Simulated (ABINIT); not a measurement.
# SiO2 (P4_2/mnm) in ABINIT: notebook

One crystal, SiO2, is run at these levels: PBE, LDA; tasks: single point.

Program: ABINIT 10.8.3 (patched build). These are calculated values, not measurements. Logs are shortened: lines on timing, memory, paths and dates and some standing lists are left out, and cuts for length are marked. The log counts tension as positive stress, the text compression.

**1. The crystal as given**

The structure is tetragonal, space group P4_2/mnm (No. 136). Conventional cell: a = 4.233 Å, b = 4.233 Å, c = 2.693 Å, α = 90.00°, β = 90.00°, γ = 90.00°. Around Si (site symmetry mmm) lie 6 O at 1.78 to 1.84 Å. O (site symmetry m2m) has 3 Si at 1.78 to 1.84 Å as nearest neighbours.

The cell comes from a database or a generator and needn't be the stable form of this composition.

**2. Single point, PBE**

The input, run.abi:

```
pp_dirpath "./"
pseudos "Si.upf, O.upf"

acell 3*1.0 Angstrom
rprim
     4.2331690000     0.0000000000     0.0000000000
     0.0000000000     4.2331690000     0.0000000000
     0.0000000000     0.0000000000     2.6934950000
ntypat 2
znucl 14 8
natom 6
typat 1 1 2 2 2 2
xcart
     0.0000000000     0.0000000000     0.0000000000
     3.9997650246     3.9997650246     2.5449839340
     6.4543328254     1.5451972238     2.5449839340
     2.4545678008     2.4545678008     0.0000000000
     1.5451972238     6.4543328254     2.5449839340
     5.5449622485     5.5449622485     0.0000000000

ecut 35.0

kptopt 1
ngkpt 4 4 8
nshiftk 1
shiftk 0.0 0.0 0.0

ixc 11

nband 20
occopt 3
tsmear 0.05 eV

nstep 100
tolvrs 1.0e-10

iomode 3
prtwf 0
prtden 0
prteig 0
prtebands 0
```

Potentials or basis: PseudoDojo NC SR PBE v0.4.1 standard.

Command:

```console
abinit run.abi > log 2>&1
```

run.abo:

```text
.Version 10.8.3 of ABINIT
 Symmetries : space group P4_2/m n m (#136); Bravais tP (primitive tetrag.)
================================================================================
 Values of the parameters that define the memory need of the present run
     intxc =       0    ionmov =       0      iscf =       7    lmnmax =       6
     lnmax =       6     mgfft =      45  mpssoang =       3    mqgrid =    3001
     natom =       6  nloc_mem =       1    nspden =       1   nspinor =       1
    nsppol =       1      nsym =      16    n1xccc =    2501    ntypat =       2
    occopt =       3   xclevel =       2
       mpw =        3236          nfft =       60750          nkpt =          30
================================================================================
================================================================================

--------------------------------------------------------------------------------
------------- Echo of variables that govern the present computation ------------
--------------------------------------------------------------------------------
 -outvars: echo values of preprocessed input variables --------
            acell      1.8897261259E+00  1.8897261259E+00  1.8897261259E+00 Bohr
              amu      2.80855000E+01  1.59994000E+01
             ecut      3.50000000E+01 Hartree
              ixc          11
         kptrlatt        4    0    0      0    4    0      0    0    8
          kptrlen      3.19981202E+01
            natom           6
            nband          20
            ngfft          45      45      30
             nkpt          30
            nstep         100
             nsym          16
           ntypat           2
           occopt           3
           prtden           0
        prtebands           0
           prteig           0
            prtwf           0
            rprim      4.2331690000E+00  0.0000000000E+00  0.0000000000E+00
                       0.0000000000E+00  4.2331690000E+00  0.0000000000E+00
                       0.0000000000E+00  0.0000000000E+00  2.6934950000E+00
          spgroup         136
           tolvrs      1.00000000E-10
           tsmear      1.83746611E-03 Hartree
            typat      1  1  2  2  2  2
           xangst     -7.2535928073E-10 -7.2535928073E-10 -4.6329238478E-10
                       2.1165844993E+00  2.1165844993E+00  1.3467474995E+00
                       3.4154858419E+00  8.1768315664E-01  1.3467474995E+00
                       1.2989013419E+00  1.2989013419E+00 -4.6329238478E-10
                       8.1768315664E-01  3.4154858419E+00  1.3467474995E+00
                       2.9342676566E+00  2.9342676566E+00 -4.6329238478E-10
            xcart     -1.3707303835E-09 -1.3707303835E-09 -8.7549572346E-10
                       3.9997650260E+00  3.9997650260E+00  2.5449839349E+00
                       6.4543328281E+00  1.5451972238E+00  2.5449839349E+00
                       2.4545678008E+00  2.4545678008E+00 -8.7549572346E-10
                       1.5451972238E+00  6.4543328281E+00  2.5449839349E+00
                       5.5449622512E+00  5.5449622512E+00 -8.7549572346E-10
             xred     -1.7135136365E-10 -1.7135136365E-10 -1.7200417479E-10
                       4.9999999983E-01  4.9999999983E-01  4.9999999983E-01
                       8.0683899979E-01  1.9316099987E-01  4.9999999983E-01
                       3.0683899979E-01  3.0683899979E-01 -1.7200417479E-10
                       1.9316099987E-01  8.0683899979E-01  4.9999999983E-01
                       6.9316099987E-01  6.9316099987E-01 -1.7200417479E-10
            znucl       14.00000    8.00000

================================================================================

 chkinp: Checking input parameters for consistency.

================================================================================
== DATASET  1 ==================================================================

--- !DatasetInfo
iteration_state: {dtset: 1, }
dimensions: {natom: 6, nkpt: 30, mband: 20, nsppol: 1, nspinor: 1, nspden: 1, mpw: 3236, }
cutoff_energies: {ecut:  35.0, pawecutdg:  -1.0, }
electrons: {nelect:   3.20000000E+01, charge:   0.00000000E+00, occopt:   3.00000000E+00, tsmear:   1.83746611E-03, }
meta: {optdriver: 0, ionmov: 0, optcell: 0, iscf: 7, paral_kgb: 0, }
...

 Exchange-correlation functional for the present dataset will be:
  GGA: Perdew-Burke-Ernzerhof functional - ixc=11
  J.P.Perdew, K.Burke, M.Ernzerhof, PRL 77, 3865 (1996)

 Real(R)+Recip(G) space primitive vectors, cartesian coordinates (Bohr,Bohr^-1):
 R(1)=  7.9995301  0.0000000  0.0000000  G(1)=  0.1250073  0.0000000  0.0000000
 R(2)=  0.0000000  7.9995301  0.0000000  G(2)=  0.0000000  0.1250073  0.0000000
 R(3)=  0.0000000  0.0000000  5.0899679  G(3)=  0.0000000  0.0000000  0.1964649
 Unit cell volume ucvol=  3.2571967E+02 bohr^3
 Angles (23,13,12)=  9.00000000E+01  9.00000000E+01  9.00000000E+01 degrees

 getcut: wavevector=  0.0000  0.0000  0.0000  ngfft=  45  45  30
         ecut(hartree)=     35.000   => boxcut(ratio)=   2.06533

--- Pseudopotential description ------------------------------------------------
- pspini: atom type   1  psp file is ./Si.upf
12 -101130 2 -1 1510                          pspcod,pspxc,lmax,lloc,mmax
     nproj     2     2     2

- pspini: atom type   2  psp file is ./O.upf
12 -101130 2 -1 936                           pspcod,pspxc,lmax,lloc,mmax
     nproj     2     2     1

   1.39098408E+03                                ecore*ucvol(ha*bohr**3)
--------------------------------------------------------------------------------

================================================================================

--- !BeginCycle
iteration_state: {dtset: 1, }
solver: {iscf: 7, nstep: 100, nline: 4, wfoptalg: 0, }
tolerances: {tolvrs: 1.00E-10, }
...

     iter   Etot(hartree)      deltaE(h)  residm     vres2
 ETOT  1  -74.566336989460    -7.457E+01 1.073E-01 5.228E+02
 ETOT  2  -74.669833359020    -1.035E-01 1.847E-02 3.955E+02
 ETOT  3  -74.864975057340    -1.951E-01 2.649E-02 1.271E+00
 ETOT  4  -74.865681081595    -7.060E-04 3.816E-03 1.185E-02
 ETOT  5  -74.865682782229    -1.701E-06 1.068E-03 4.930E-04
 ETOT  6  -74.865682828007    -4.578E-08 8.430E-04 1.060E-05
 ETOT  7  -74.865682830029    -2.022E-09 3.744E-04 4.888E-07
 ETOT  8  -74.865682830140    -1.112E-10 2.421E-04 8.575E-09
 ETOT  9  -74.865682830142    -1.933E-12 9.861E-05 1.550E-10
 ETOT 10  -74.865682830142     5.826E-13 7.006E-05 1.208E-12

 At SCF step   10       vres2   =  1.21E-12 < tolvrs=  1.00E-10 =>converged.

 Cartesian components of stress tensor (hartree/bohr^3)
  sigma(1 1)=  1.05351673E-04  sigma(3 2)=  0.00000000E+00
  sigma(2 2)=  1.05351673E-04  sigma(3 1)=  0.00000000E+00
  sigma(3 3)=  1.18136813E-04  sigma(2 1)=  0.00000000E+00

--- !ResultsGS
iteration_state: {dtset: 1, }
comment   : Summary of ground state results
lattice_vectors:
- [  7.9995301,   0.0000000,   0.0000000, ]
- [  0.0000000,   7.9995301,   0.0000000, ]
- [  0.0000000,   0.0000000,   5.0899679, ]
lattice_lengths: [   7.99953,    7.99953,    5.08997, ]
lattice_angles: [ 90.000,  90.000,  90.000, ] # degrees, (23, 13, 12)
lattice_volume:   3.2571967E+02
convergence: {deltae:  5.826E-13, res2:  1.208E-12, residm:  7.006E-05, diffor: null, }
etotal    :  -7.48656828E+01
entropy   :   0.00000000E+00
fermie    :   3.12379900E-01
cartesian_stress_tensor: # hartree/bohr^3
- [  1.05351673E-04,   0.00000000E+00,   0.00000000E+00, ]
- [  0.00000000E+00,   1.05351673E-04,   0.00000000E+00, ]
- [  0.00000000E+00,   0.00000000E+00,   1.18136813E-04, ]
pressure_GPa:  -3.2249E+00
xred      :
- [ -1.7135E-10,  -1.7135E-10,  -1.7200E-10, Si]
- [  5.0000E-01,   5.0000E-01,   5.0000E-01, Si]
- [  8.0684E-01,   1.9316E-01,   5.0000E-01,  O]
- [  3.0684E-01,   3.0684E-01,  -1.7200E-10,  O]
- [  1.9316E-01,   8.0684E-01,   5.0000E-01,  O]
- [  6.9316E-01,   6.9316E-01,  -1.7200E-10,  O]
cartesian_forces: # hartree/bohr
- [  9.03501810E-21,   9.03501810E-21,  -0.00000000E+00, ]
- [  9.03501810E-21,   9.03501810E-21,  -0.00000000E+00, ]
- [  3.92662866E-04,  -3.92662866E-04,  -0.00000000E+00, ]
- [  3.92662866E-04,   3.92662866E-04,  -0.00000000E+00, ]
- [ -3.92662866E-04,   3.92662866E-04,  -0.00000000E+00, ]
- [ -3.92662866E-04,  -3.92662866E-04,  -0.00000000E+00, ]
force_length_stats: {min:   1.27774451E-20, max:   5.55309151E-04, mean:   3.70206101E-04, }
...

 Integrated electronic density in atomic spheres:
 ------------------------------------------------
 Atom  Sphere_radius  Integrated_density
    1        2.00000          1.97593684
    2        2.00000          1.97301744
    3        2.00000          6.53729590
    4        2.00000          6.53313208
    5        2.00000          6.53729590
    6        2.00000          6.53313208
================================================================================

 ----iterations are completed or convergence reached----

 Mean square residual over all n,k,spin=   45.010E-08; max=  70.063E-06
 reduced coordinates (array xred) for    6 atoms
      -0.000000000171     -0.000000000171     -0.000000000172
       0.499999999829      0.499999999829      0.499999999828
       0.806838999791      0.193160999867      0.499999999828
       0.306838999791      0.306838999791     -0.000000000172
       0.193160999867      0.806838999791      0.499999999828
       0.693160999867      0.693160999867     -0.000000000172
 rms dE/dt=  2.0941E-03; max dE/dt=  3.1411E-03; dE/dt below (all hartree)
    1       0.000000000000      0.000000000000      0.000000000000
    2       0.000000000000      0.000000000000      0.000000000000
    3      -0.003141118402      0.003141118402      0.000000000000
    4      -0.003141118402     -0.003141118402      0.000000000000
    5       0.003141118402     -0.003141118402      0.000000000000
    6       0.003141118402      0.003141118402      0.000000000000

 cartesian coordinates (angstrom) at end:
    1     -0.00000000072536    -0.00000000072536    -0.00000000046329
    2      2.11658449927464     2.11658449927464     1.34674749953671
    3      3.41548584190524     0.81768315664405     1.34674749953671
    4      1.29890134190524     1.29890134190524    -0.00000000046329
    5      0.81768315664405     3.41548584190524     1.34674749953671
    6      2.93426765664405     2.93426765664405    -0.00000000046329

 cartesian forces (hartree/bohr) at end:
    1      0.00000000000000     0.00000000000000    -0.00000000000000
    2      0.00000000000000     0.00000000000000    -0.00000000000000
    3      0.00039266286649    -0.00039266286649    -0.00000000000000
    4      0.00039266286649     0.00039266286649    -0.00000000000000
    5     -0.00039266286649     0.00039266286649    -0.00000000000000
    6     -0.00039266286649    -0.00039266286649    -0.00000000000000
 frms,max,avg= 2.6177524E-04 3.9266287E-04   0.000E+00  0.000E+00  0.000E+00 h/b

 cartesian forces (eV/Angstrom) at end:
    1      0.00000000000000     0.00000000000000    -0.00000000000000
    2      0.00000000000000     0.00000000000000    -0.00000000000000
    3      0.02019153642969    -0.02019153642969    -0.00000000000000
    4      0.02019153642969     0.02019153642969    -0.00000000000000
    5     -0.02019153642969     0.02019153642969    -0.00000000000000
    6     -0.02019153642969    -0.02019153642969    -0.00000000000000
 frms,max,avg= 1.3461024E-02 2.0191536E-02   0.000E+00  0.000E+00  0.000E+00 e/A
 length scales=  1.889726125908  1.889726125908  1.889726125908 bohr
              =  1.000000000000  1.000000000000  1.000000000000 angstroms
 Fermi (or HOMO) energy (hartree) =   0.31238   Average Vxc (hartree)=  -0.44173
 Eigenvalues (hartree) for nkpt=  30  k points:
 kpt#   1, nband= 20, wtk=  0.00781, kpt=  0.0000  0.0000  0.0000 (reduced coord)
  -0.57935   -0.45209   -0.45209   -0.44582   -0.15506    0.00592    0.00592    0.01708
   0.04247    0.05187    0.12233    0.12233    0.14196    0.20262    0.20262    0.23395
   0.42049    0.47730    0.54022    0.54022
      occupation numbers for kpt#   1
   2.00000    2.00000    2.00000    2.00000    2.00000    2.00000    2.00000    2.00000
   2.00000    2.00000    2.00000    2.00000    2.00000    2.00000    2.00000    2.00000
   0.00000    0.00000    0.00000    0.00000
 prteigrs : prtvol=0 or 1, do not print more k-points.

--- !EnergyTerms
iteration_state     : {dtset: 1, }
comment             : Components of total free energy in Hartree
kinetic             :  4.89737855029475E+01
hartree             :  1.60047364167403E+01
xc                  : -2.02904253192362E+01
Ewald energy        : -6.31235862089977E+01
psp_core            :  4.27049453557345E+00
local_psp           : -5.08237219359944E+01
non_local_psp       : -9.87696582117455E+00
internal            : -7.48656828301415E+01
'-kT*entropy'       :  2.50589210949791E-15
total_energy        : -7.48656828301415E+01
total_energy_eV     : -2.03719901206009E+03
band_energy         : -2.30172116617333E+00
...

 Cartesian components of stress tensor (hartree/bohr^3)
  sigma(1 1)=  1.05351673E-04  sigma(3 2)=  0.00000000E+00
  sigma(2 2)=  1.05351673E-04  sigma(3 1)=  0.00000000E+00
  sigma(3 3)=  1.18136813E-04  sigma(2 1)=  0.00000000E+00

-Cartesian components of stress tensor (GPa)         [Pressure= -3.2249E+00 GPa]
- sigma(1 1)=  3.09955323E+00  sigma(3 2)=  0.00000000E+00
- sigma(2 2)=  3.09955323E+00  sigma(3 1)=  0.00000000E+00
- sigma(3 3)=  3.47570502E+00  sigma(2 1)=  0.00000000E+00

== END DATASET(S) ==============================================================
================================================================================

 -outvars: echo values of variables after computation  --------
            acell      1.8897261259E+00  1.8897261259E+00  1.8897261259E+00 Bohr
           etotal     -7.4865682830E+01
            fcart      9.0350181040E-21  9.0350181040E-21 -0.0000000000E+00
                       9.0350181040E-21  9.0350181040E-21 -0.0000000000E+00
                       3.9266286649E-04 -3.9266286649E-04 -0.0000000000E+00
                       3.9266286649E-04  3.9266286649E-04 -0.0000000000E+00
                      -3.9266286649E-04  3.9266286649E-04 -0.0000000000E+00
                      -3.9266286649E-04 -3.9266286649E-04 -0.0000000000E+00
            rprim      4.2331690000E+00  0.0000000000E+00  0.0000000000E+00
                       0.0000000000E+00  4.2331690000E+00  0.0000000000E+00
                       0.0000000000E+00  0.0000000000E+00  2.6934950000E+00
           strten      1.0535167292E-04  1.0535167292E-04  1.1813681255E-04
                       0.0000000000E+00  0.0000000000E+00  0.0000000000E+00
           xangst     -7.2535928073E-10 -7.2535928073E-10 -4.6329238478E-10
                       2.1165844993E+00  2.1165844993E+00  1.3467474995E+00
                       3.4154858419E+00  8.1768315664E-01  1.3467474995E+00
                       1.2989013419E+00  1.2989013419E+00 -4.6329238478E-10
                       8.1768315664E-01  3.4154858419E+00  1.3467474995E+00
                       2.9342676566E+00  2.9342676566E+00 -4.6329238478E-10
             xred     -1.7135136365E-10 -1.7135136365E-10 -1.7200417479E-10
                       4.9999999983E-01  4.9999999983E-01  4.9999999983E-01
                       8.0683899979E-01  1.9316099987E-01  4.9999999983E-01
                       3.0683899979E-01  3.0683899979E-01 -1.7200417479E-10
                       1.9316099987E-01  8.0683899979E-01  4.9999999983E-01
                       6.9316099987E-01  6.9316099987E-01 -1.7200417479E-10
 Calculation completed.
```

Run time: 46 s. Hardware: 1 thread of Intel Xeon 6975P-C (Granite Rapids), shared host; peak memory 0.1 GiB.

What came out:

| Item | Value |
| --- | --- |
| Free energy | -2037.1990 eV |
| Largest force | 0.029 eV/Å |
| Band gap on the k mesh | 5.08 eV, direct |
| Valence electrons inside the program's atomic spheres | Si 1.98, 1.97; O 6.54, 6.53 |

Forces on the atoms (eV/Å):
```
Si   0.000  0.000  0.000
Si   0.000  0.000  0.000
O    0.020 -0.020  0.000
O    0.020  0.020  0.000
O   -0.020  0.020  0.000
O   -0.020 -0.020  0.000
```

Caveat: the cutoff is too short for stress, so the log's stress isn't used.

**3. Single point, PBE**

The input, run.abi:

```
# Pseudopotentials
pp_dirpath "./"
pseudos "Si.upf, O.upf"

# Structure
acell 7.9995300493 7.9995300493 5.089967868
rprim
     1.0000000000     0.0000000000     0.0000000000
     0.0000000000     1.0000000000     0.0000000000
     0.0000000000     0.0000000000     1.0000000000
ntypat 2
znucl 14 8
natom 6
typat 1 1 2 2 2 2
xcart
     0.0000000000     0.0000000000     0.0000000000
     2.1165845000     2.1165845000     1.3467475000
     3.4154858428     0.8176831572     1.3467475000
     1.2989013428     1.2989013428     0.0000000000
     0.8176831572     3.4154858428     1.3467475000
     2.9342676572     2.9342676572     0.0000000000 Angstrom

# Plane-wave basis
ecut 35.0

# k points
kptopt 1
ngkpt 4 4 8
nshiftk 1
shiftk 0.0 0.0 0.0

# Exchange and correlation
ixc 11

# Bands and occupations
nband 20
occopt 3
tsmear 0.05 eV

# SCF cycle
nstep 100
tolvrs 1.0e-10

# Output
iomode 3
prtwf 0
prteig 0
prtebands 0
enunit 2
prtden 1
prtvha 1
prtvclmb 1
prtpot 1
prtelf 1
```

Potentials or basis: PseudoDojo NC SR PBE v0.4.1 standard.

Command:

```console
mpirun --bind-to none -np 4 abinit run.abi > log 2>&1
```

Wall time 13 s (4 MPI ranks of Intel Xeon 6975P-C (Granite Rapids), shared host); peak memory 0.32 GiB.

Results (log left out):

| Quantity | Value |
| --- | --- |
| Free energy | -2037.1990 eV |
| Largest force | 0.029 eV/Å |
| Band gap on the k mesh | 5.08 eV, direct |
| Valence electrons inside the program's atomic spheres | Si 1.98, 1.97; O 6.54, 6.53 |

Forces in eV/Å, atoms in the order of the input:
```
Si   0.000  0.000  0.000
Si   0.000  0.000  0.000
O    0.020 -0.020  0.000
O    0.020  0.020  0.000
O   -0.020  0.020  0.000
O   -0.020 -0.020  0.000
```

Levels at points of the mesh, in eV from the valence-band top:
```csv
k point,band 12,band 13,band 14,band 15,band 16,band 17,band 18,band 19,band 20
"(0.00, 0.00, 0.00)",-3.04,-2.50,-0.85,-0.85,0.00,5.08,6.62,8.33,8.33
"(0.50, 0.00, 0.00)",-3.68,-2.63,-2.63,-1.04,-1.04,7.32,7.32,8.92,8.92
"(0.50, 0.50, 0.00)",-3.15,-2.53,-2.53,-2.15,-2.15,7.04,7.04,9.81,9.81
"(0.00, 0.00, 0.50)",-4.46,-2.86,-2.86,-2.55,-2.55,8.66,8.66,12.27,12.35
"(0.50, 0.00, 0.50)",-3.80,-2.21,-2.21,-1.66,-1.66,8.45,8.45,9.52,9.52
"(0.50, 0.50, 0.50)",-4.34,-1.72,-1.72,-1.46,-1.46,6.85,6.85,10.75,10.75
```

Caveat: the cutoff is too short for stress, so the log's stress isn't used. Expect the measured gap to be larger: semilocal functionals such as PBE lack the derivative discontinuity.

(Continued in part 2 of 2.)
